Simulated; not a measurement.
**ScPt₃, one cell by several methods**

```
Sc Pt
1.0
     3.95400    0.00000    0.00000
     0.00000    3.95400    0.00000
     0.00000    0.00000    3.95400
Sc Pt
1 3
Direct
  0.00000 0.00000 0.00000
  0.00000 0.50000 0.50000
  0.50000 0.00000 0.50000
  0.50000 0.50000 0.00000
```

Atoms are numbered in the order listed.

The cell comes from COD entry 1523300, which wasn't checked; take it as a given geometry.

Spin polarisation is left out, and whether a magnetic state lies lower isn't shown here.

Spin–orbit coupling is left out, though it moves levels of the heavy atoms by tenths of an eV or more.

Methods: DFT, PBE, PAW with the program's default frozen-core files, scalar-relativistic; DFT, PBE, all-electron PAW with datasets made for the crystal, scalar-relativistic; DFT, PBE, all-electron LAPW, scalar-relativistic.

For PAW: a Γ-centred 9×9×9 k mesh, Fermi–Dirac smearing of 0.03 eV, cutoff 420 eV, no spin polarisation. The crystal-made all-electron datasets (AE datasets) take a cutoff of 260 eV at this cell. LAPW targets a basis error of 0.5 meV/atom. The runs share mesh, smearing and spin set-up. Plane-wave (PAW) pressures include the program's estimate of the Pulay term.

Stress and pressure are positive in compression.

Spin–orbit coupling is left out, which moves gradients at and beside heavy atoms by some per cent and at worst by a factor of two.

In a metal, gradients converge slowly with the k mesh: the values move by tens of per cent from one mesh to another, at times in sign, so only the comparison on one mesh counts.

Levels count from the Fermi level.

```tsv
quantity	PAW	AE datasets	LAPW
pressure (GPa)	8.65	8.64	8.64
highest filled level at M (eV)	-1.150	-1.152	-1.152
lowest empty level at M (eV)	1.968	1.967	1.967
highest filled level at X (eV)	-0.826	-0.827	-0.827
lowest empty level at X (eV)	0.493	0.494	0.494
highest filled level at Γ (eV)	-0.007	-0.006	-0.006
lowest empty level at Γ (eV)	0.490	0.490	0.490
field gradient Vzz at Pt2 (10²¹ V/m²)	-5.27	-5.31	–
```

PAW's pressure differs from the LAPW value by about 0.01 GPa or less.

Timing: 3 timed runs behind this (inputs of 4 atoms) needed 46 s to 2.5 min of wall time each, on one thread of Intel Xeon Platinum 8488C (Sapphire Rapids). Launch command: `dft run input.yaml --threads 1 --pin off --max-ram 3072MiB --backend cpu --events-out ev --progress --plain --runs-dir out`. The hosts were shared with other jobs. The program was a development build.
